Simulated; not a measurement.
NbRu:

```
CELL_PARAMETERS angstrom
3.00000 0.00000 0.00000
0.00000 3.00000 0.00000
0.00000 0.00000 3.38000
ATOMIC_POSITIONS crystal
Ru 0.50000 0.50000 0.50000
Nb 0.00000 0.00000 0.00000
```

| Item | Value |
| --- | --- |
| Program | unnamed code |
| Task | relaxation of cell and atoms |
| Functional | PBEsol |
| Potentials or basis | built-in PAW |
| Cutoff | 420 eV (not typed: the program's choice for these potentials) |
| k mesh | 9 × 9 × 8 |
| Occupations | fermi-dirac, width 0.05 eV |
| Spin | no spin polarisation |

At the start: volume 15.21 Å³/atom.

Question: How do energy, volume and symmetry change on relaxing?

Answer: It ends after 5 steps and the volume is 15.48 Å³/atom (+1.8 %); space group P4/mmm (No. 123, to 0.05 Å).

Step by step:
| step | energy change (eV) | largest force (eV/Å) | volume (Å³) |
| --- | --- | --- | --- |
| 1 | 0.0000 | 0.0000 | 30.42 |
| 2 | -0.0102 | 0.0000 | 30.99 |
| 3 | -0.0103 | 0.0000 | 30.97 |
| 4 | -0.0103 | 0.0000 | 30.96 |
| 5 | -0.0104 | 0.0000 | 30.96 |

Final structure:
```
Ru Nb
1.0
     3.03518    0.00000    0.00000
     0.00000    3.03518    0.00000
     0.00000    0.00000    3.36070
Ru Nb
1 1
Direct
  0.50000 0.50000 0.50000
  0.00000 0.00000 0.00000
```

Caveat: the plane-wave basis is chosen anew once the cell has moved, so the energies of steps on either side of that aren't comparable; the PAW data sets come from PBE, with cores solved anew for the run's functional, which leaves a small shift of forces and pressure.

Cost: the PBEsol cell relaxation behind this (2 atoms in its input) took 17 s of wall time on 2 threads of Intel Xeon at 2.5 GHz (Skylake/Cascade Lake), with a peak memory of 0.38 GiB. Launch command: `dft run input.yaml --threads 2 --pin off --max-ram 5632MiB --backend cpu --events-out ev --progress --plain --runs-dir out`. The host was shared with other jobs. The program was a development build.
